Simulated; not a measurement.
NMR crystallography of Sc2S3O12: given against relaxed positions

Start: an entry of the Crystallography Open Database (COD), taken as it stands.

Space group R-3c:H (No. 167); a = 8.7071, c = 22.4700 Å, γ = 120.00°.

| site | Wyckoff | site symmetry | x | y | z |
| --- | --- | --- | --- | --- | --- |
| Sc | 12c | 3. | 0.0000 | 0.0000 | 0.6445 |
| S | 18e | .2 | 0.0464 | 0.6667 | 0.9167 |
| O11 | 36f | 1 | 0.8727 | 0.5117 | 0.9253 |
| O23 | 36f | 1 | 0.7932 | 0.9699 | 0.1979 |

One atom of each set is listed; the run and its k-mesh use a cell of 34 atoms with edges of 9.02, 9.02, 9.02 Å.

Level of theory: DFT, PBE, plane waves and PAW, scalar-relativistic, 420 eV cutoff, Γ-centred 4×4×4 k-points, Fermi–Dirac smearing 0.02 eV.

The largest force at the start is 1.7 eV/Å. Relaxing the ions at fixed cell moves them by 0.127 Å at most (atom 21, O) and 0.105 Å rms.

```json
{"site": "Sc", "moved (Å)": "0.046", "first shell before": "6 O at 2.06–2.07 Å", "first shell after": "6 O at 2.06–2.07 Å", "V_zz before (10²¹ V/m²)": "0.39", "η before": "0.00"}
{"site": "S", "moved (Å)": "0.020", "first shell before": "4 O at 1.45 Å", "first shell after": "4 O at 1.48 Å", "V_zz before (10²¹ V/m²)": "0.87", "η before": "0.17"}
{"site": "O11", "moved (Å)": "0.127", "first shell before": "1 S at 1.45 Å, 1 Sc at 2.06 Å, angle 153°", "first shell after": "1 S at 1.48 Å, 1 Sc at 2.06 Å, angle 146°", "V_zz before (10²¹ V/m²)": "12.91", "η before": "0.04"}
{"site": "O23", "moved (Å)": "0.118", "first shell before": "1 S at 1.45 Å, 1 Sc at 2.07 Å, angle 156°", "first shell after": "1 S at 1.48 Å, 1 Sc at 2.07 Å, angle 158°", "V_zz before (10²¹ V/m²)": "12.97", "η before": "0.02"}
```

Task: What are V_zz and η after the relaxation?

Result: 

```
site  V_zz after  η after  change of V_zz
  Sc       -0.35     0.00           -0.74
   S        1.06     0.33           +0.19
 O11       13.71     0.05           +0.80
 O23       14.03     0.04           +1.06
```

The largest change of V_zz is on O23, from 12.97 to 14.03. The whole tensor moves most on O11, by 1.95 along its most changed direction. In per cent, |V_zz| changes by +21 on S, +6 to +8 on O (all sites that start above 0.5). Where |V_zz| stays above 0.1, η moves most on S, from 0.17 to 0.33. V_zz changes sign on Sc (same axis).

Cost: of two timed runs behind this (inputs of 34 atoms), the shorter took 95 s of wall time and the longer 6.5 min, on one thread of Intel Xeon Platinum 8488C (Sapphire Rapids). Launch command: `dft run input.yaml --threads 1 --pin off --max-ram 3072MiB --backend cpu --events-out ev --progress --plain --runs-dir out`. The hosts were shared, so the times are rough. The program was a development build.
